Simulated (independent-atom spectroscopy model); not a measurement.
**Photoelectron survey of CsSnBr₃**

Material: CsSnBr₃, density 4.099 g/cm³ (from a DFT-relaxed cell). Peak areas are calculated for a homogeneous solid (computed cross sections, dipole angular factors, TPP-2M paths, tabulated binding energies of the elements, no chemical shifts). The TPP-2M gap parameter is set to 0, which shortens the paths if the solid is an insulator. At this photon energy non-dipole terms are ignored and TPP-2M is extrapolated. Listed are full shells bound by more than 14 eV, with kinetic energy above 150 eV and area above 1 % of the strongest (a doublet is listed only if both partners pass the cuts on binding and kinetic energy, and then whole if its stronger partner passes 1 %); Auger lines and the 2s levels of N, O and F are left out, and shallow levels are bands in real solids.

Input settings:

```yaml
task: "xps"
elements: ["Cs", "Sn", "Br"]
counts: [1, 1, 3]
density: 4.099   # g/cm^3
photon_energy: 9251.7   # eV
source_analyser_angle: 54.7   # deg
valence_electrons: 26
tpp_gap_parameter: 0.0   # eV
```

Conditions: photon energy 9251.7 eV, 54.7° between source and analyser.

```
binding energy (eV)  assignment  relative intensity
               27.0       Br 4s                 1.8
               77.5    Cs 4d5/2                 1.6
               79.8    Cs 4d3/2                 1.2
               83.6       Sn 4p                 5.7
              137.1       Sn 4s                 3.4
              161.3    Cs 4p3/2                 6.1
              172.4    Cs 4p1/2                 3.6
              182.0    Br 3p3/2                10.2
              189.0    Br 3p1/2                 5.7
              232.3       Cs 4s                 4.9
              257.0       Br 3s                15.7
              484.9    Sn 3d5/2                 4.4
              493.2    Sn 3d3/2                 3.2
              714.6    Sn 3p3/2                18.9
              726.6    Cs 3d5/2                 8.3
              740.5    Cs 3d3/2                 6.1
              756.5    Sn 3p1/2                10.9
              884.7       Sn 3s                15.4
             1003.0    Cs 3p3/2                27.8
             1071.0    Cs 3p1/2                16.1
             1211.0       Cs 3s                19.4
             1550.0    Br 2p3/2                62.6
             1596.0    Br 2p1/2                34.8
             1782.0       Br 2s                83.7
             3929.0    Sn 2p3/2                80.5
             4156.0    Sn 2p1/2                45.5
             4465.0       Sn 2s                47.8
             5012.0    Cs 2p3/2               100.0
             5359.0    Cs 2p1/2                55.2
             5714.0       Cs 2s                45.5
```
